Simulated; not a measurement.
**NaGa4: properties at the relaxed cell**

An exercise on one series of results from a longer session: the logs are not shown, and one member is left open.

Computed with an electronic-structure code (DFT PBEsol, scalar-relativistic, plane waves, PAW, unless a step's input says otherwise).

2 further runs of the same task are left out: 2 set aside as unsound or not needed. Runs told in other sessions of the task aren't counted.

### The system as given

The structure is tetragonal, space group I4/mmm (No. 139). Conventional cell: a = 4.184 Å, b = 4.184 Å, c = 11.154 Å, α = 90.00°, β = 90.00°, γ = 90.00°. Around Na (site symmetry 4/mmm) lie 16 Ga at 3.21 to 3.49 Å. Around Ga (site symmetry 4mm) lie 5 Ga at 2.47 to 2.61 Å. Ga (site symmetry -4m2) is surrounded by 8 Ga at 2.61 to 2.96 Å.

Structure file:

```cif
data_structure
_symmetry_space_group_name_H-M 'I4/mmm'
_symmetry_Int_Tables_number 139
_cell_length_a 4.1843
_cell_length_b 4.1843
_cell_length_c 11.1538
_cell_angle_alpha 90.000
_cell_angle_beta 90.000
_cell_angle_gamma 90.000
_cell_volume 195.28
loop_
_atom_site_label
_atom_site_type_symbol
_atom_site_symmetry_multiplicity
_atom_site_Wyckoff_symbol
_atom_site_fract_x
_atom_site_fract_y
_atom_site_fract_z
_atom_site_occupancy
Na1 Na 2 a 0.00000 0.00000 0.00000 1
Ga1 Ga 4 e 0.00000 0.00000 0.38947 1
Ga2 Ga 4 d 0.00000 0.50000 0.25000 1
```

This cell was relaxed beforehand with the same method: volume 19.53 Å³/atom, gap on the mesh none (metal).

Set-up of the first run:

Input file input.yaml:

```yaml
crystal:
  lattice:
    - [-2.0710156778, 2.0710156778, 5.5205496305]
    - [2.0710156778, -2.0710156778, 5.5205496305]
    - [2.0710156778, 2.0710156778, -5.5205496305]
  atoms:
    - { symbol: Na, position: [0.0, 0.0, 0.0] }
    - { symbol: Ga, position: [0.3894721033, 0.3894721033, 0.0] }
    - { symbol: Ga, position: [0.6105278967, 0.6105278967, 0.0] }
    - { symbol: Ga, position: [0.75, 0.25, 0.5] }
    - { symbol: Ga, position: [0.25, 0.75, 0.5] }
basis:
  ecutwfc: 420
kpoints:
  mp_grid: { grid: [12, 12, 12] }
hamiltonian:
  xc: pbesol
scf:
  occupations: { method: gaussian, width: 0.1 }
output:
  forces: true
  stress: true
  eigenvalues: true
relax:
  adjacent_minimum: "off"
  f_tol: 0.01
  max_steps: 30
  cell: { stress_tol: 0.1, fix: [volume] }
```

Launch:

```console
$ dft run input.yaml --threads 1 --pin off --max-ram 2560MiB --backend cpu --events-out ev --progress --plain --runs-dir out
```

Among the steps run: The cell scaled to 0.97 of its volume; Point at V/V0 = 1.03; Volume × 0.94; The cell scaled to 1.06 of its volume; Point at V/V0 = 0.91; Volume × 1.10; The cell scaled to 0.88 of its volume.

One table of the session follows, with a row left open; its other results are not shown here.

It belongs to the step «Equation of state». 

| volume (Å³/atom) | energy above the lowest point (meV/atom) | pressure (GPa) |
| --- | --- | --- |
| 17.185 | 53.9 | 8.33 |
| 17.771 | 28.5 | 5.67 |
| 18.357 | 12.0 | 3.46 |
| 18.943 | ? | ? |
| 19.528 | 0.0 | 0.02 |
| 20.114 | 2.5 | -1.32 |
| 20.700 | 9.5 | -2.43 |
| 21.481 | 24.4 | -3.58 |

**Question.** Estimate the row for volume (Å³/atom) = 18.943.

Worked estimate for «energy above the lowest point (meV/atom)». A straight line through the neighbours (18.357, 12.0) and (19.528, 0.0) gives 12.0 + (0.0 − 12.0) × (18.943 − 18.357) / (19.528 − 18.357) = 6.0; a parabola fitted to 4 rows on both sides gives 2.8.

The run gave: energy above the lowest point (meV/atom): 2.9; pressure (GPa): 1.60. In «energy above the lowest point (meV/atom)» the line misses by +3.1 and the parabola by -0.1.

Wall times with 5 atoms in the input, where recorded: PBEsol fixed-volume relaxation (7 runs), 94 s to 2.7 min each on one thread of AMD EPYC 7R43 (Zen 3); PBEsol cell relaxation, 3 min on one thread of Arm Neoverse V1. The times give a sense of scale, and aren't a controlled comparison. The hosts were shared, so the times are rough. The program was a development build.
